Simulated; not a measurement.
Runs of the program on PbS. The structure is orthorhombic, space group Cmcm (No. 63). Conventional cell: a = 4.160 Å, b = 11.983 Å, c = 4.279 Å, α = 90.00°, β = 90.00°, γ = 90.00°. Around Pb (site symmetry m2m) lie 5 S at 2.69 to 2.99 Å. Around S (site symmetry m2m) lie 5 Pb at 2.69 to 2.99 Å. Measurements of this composition are mostly on another form, of space group No. 225.

```csv
level,gap on the mesh (eV),pressure (GPa),largest force (eV/Å)
PBEsol,1.16,-1.9,(b)
LDA,1.11,(c),(a)
PBE,1.25,1.1,0.10
r2SCAN,1.53,0.0,0.04
```

Alike in all rows: task band structure; potentials or basis all-electron LAPW, scalar-relativistic; no spin polarisation; cell as given; k mesh 7 × 7 × 6; cutoff (eV) 202; smearing fermi-dirac 0.05 eV; basis error allowed 0.002 eV/atom.

Task: Fill in the values left out.

Result: (a) 0.11; (b) 0.03; (c) -3.5.

Caveats: spin-orbit coupling is left out, which as a rule narrows the gap of such compounds by several tenths of an eV.

A k mesh can miss the band edges, and the runs leave out spin-orbit coupling on Pb.

Wall-clock times with 4 atoms in the input: PBEsol band structure, 30 s; LDA band structure, 31 s; PBE band structure, 34 s; r2SCAN band structure, 39 s. They ran on 2 threads of AMD EPYC 7R13 (Zen 3). Each time covers all that its run computed. The hosts were shared, and the program was a development build.
